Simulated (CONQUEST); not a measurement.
**TaS2 under changes of volume**

One of the cells (18.984 Å³/atom); the others are scaled copies at fixed shape and fractional positions:

```
Ta S
1.0
     3.35000    0.00000    0.00000
     0.00000    5.80237    0.00000
     0.00000    0.00000    5.86000
Ta S
2 4
Cartesian
  0.0000 0.0000 0.0000
  1.6750 2.9012 0.0000
  0.0000 1.9341 1.4650
  1.6750 4.8353 1.4650
  0.0000 3.8682 4.3950
  1.6750 0.9671 4.3950
```

| Item | Value |
| --- | --- |
| Program | CONQUEST 1.3 |
| Functional | PBEsol |
| Potentials or basis | PseudoDojo NC PBEsol, DZP, grid of 32 × 60 × 60 points |
| k mesh | 8 × 5 × 5 |
| Occupations | fermi-dirac, width 0.05 eV |
| Spin | no spin polarisation |

```tsv
volume (Å³/atom)	energy over the lowest point (meV/atom)	pressure (GPa)	largest force (eV/Å)
17.845	86.70	16.5	2.397
18.225	52.76	12.2	1.954
18.605	28.14	8.7	1.553
18.984	11.37	5.5	1.178
19.364	?	?	?
19.744	0.00	-0.4	0.510
20.123	3.78	-2.7	0.217
```

**Question.** What does the run at 19.364 Å³/atom give?

**Answer.** Energy over the lowest point 2.26 meV/atom; pressure 2.4 GPa; largest force 0.839 eV/Å.

Worked out: A Birch-Murnaghan fit of order 3 (a polynomial in V^(-2/3)) to the other rows has its minimum at 19.69 Å³/atom with B0 = V·E''(V) = 137 GPa and B' = 3.9 at fixed shape and positions, which overstates the stiffness. It gives 2.32 meV/atom at 19.364 Å³/atom, against the run's 2.26, and -dE/dV = 2.4 GPa, against 2.4.

Energies are extrapolated to zero smearing.

Caveats: this functional lacks dispersion, which binds the layers, so the pressure and a relaxed spacing across them are unreliable; the basis of atomic orbitals isn't converged, which shifts pressures, moduli and gaps; forces of over 1 eV/Å show positions far from the minimum, so gaps and moduli don't describe the material at rest (some runs).

Time and hardware: 7 timed runs behind this (PBEsol equation of state) needed 69 to 74 s of wall time each (median 72 s), on one thread of Intel Xeon Platinum 8488C (Sapphire Rapids). Launch command: `OMP_NUM_THREADS=1 Conquest`. The hosts were shared with other jobs.
